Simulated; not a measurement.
Donors, acceptors and traps in ZnS (F-43m)

Plane-wave DFT, PBE, scalar-relativistic PAW potentials, cutoff 420 eV, no spin-orbit coupling; collinear spin where a cell may carry moments. Host ZnS (F-43m), Kohn–Sham gap 2.02 eV. Supercells of the given numbers of host atoms, atoms relaxed at the host's cell, one site and start each; cells this small leave errors of tenths of an eV. Charged cells carry image-charge and alignment terms; levels count from the valence band top.

| defect | host atoms | levels between neighbouring charges (eV) |
| --- | --- | --- |
| Cu on a Zn site (a) | 32 | (+1/0) under the valence top, (0/-1) 0.57 |
| Mg on a Zn site (a) | 32 | (+1/0) under the valence top, (0/-1) over the conduction bottom |
| Mn on a Zn site (a) | 32 | (+1/0) under the valence top, (0/-1) over the conduction bottom |
| O on a S site (d) | 32 | (+1/0) under the valence top, (0/-1) over the conduction bottom |
| S vacancy (site d) | 32 | (+2/+1) 1.61, (+1/0) 0.87 |
| Zn interstitial, started among 4 Zn | 32 | (+2/+1) 1.36, (+1/0) 1.75 |

Q: Which charge does each defect take with the Fermi level 0.1 eV inside either band edge, and what does it do to the carriers?

A: A charge q is lowest where E(q) + qE_F is least, so a level marks the Fermi energy at which two charges cost the same; where a level to a lower charge lies under the one before it, the charge between is skipped.
- Cu on a Zn site (a): 0 near the valence top, -1 near the conduction bottom; deep acceptor (partly filled band).
- Mg on a Zn site (a): 0 near the valence top, 0 near the conduction bottom; neutral across this gap.
- Mn on a Zn site (a): 0 near the valence top, 0 near the conduction bottom; neutral across this gap.
- O on a S site (d): 0 near the valence top, 0 near the conduction bottom; neutral across this gap.
- S vacancy (site d): +2 near the valence top, 0 near the conduction bottom; deep donor (the potential alignment is flagged as doubtful, which leaves tenths of an eV).
- Zn interstitial, started among 4 Zn: +2 near the valence top, 0 near the conduction bottom; deep donor.

Where marked, a charge state leaves a partly filled band, of the host or of a defect level that is degenerate or spread by the small cell, so the level is doubtful. Only the charges computed compete, so others of either sign may be missing and a defect may be amphoteric. Interstitials started at symmetric sites, while split, bond-centred or paired forms often lie far lower and have other levels. A level outside the gap means that the carrier costs less in a host band than on the defect. Shallow levels can't be resolved in cells this small, and a functional that widens the gap moves the band edges away from deep levels, so a level near an edge here may be deep in the real crystal.

Cost: about 110 core-minutes for the runs cited, on Arm Neoverse V1, Intel Xeon Platinum 8488C (Sapphire Rapids), Arm Neoverse V2 (shared hosts).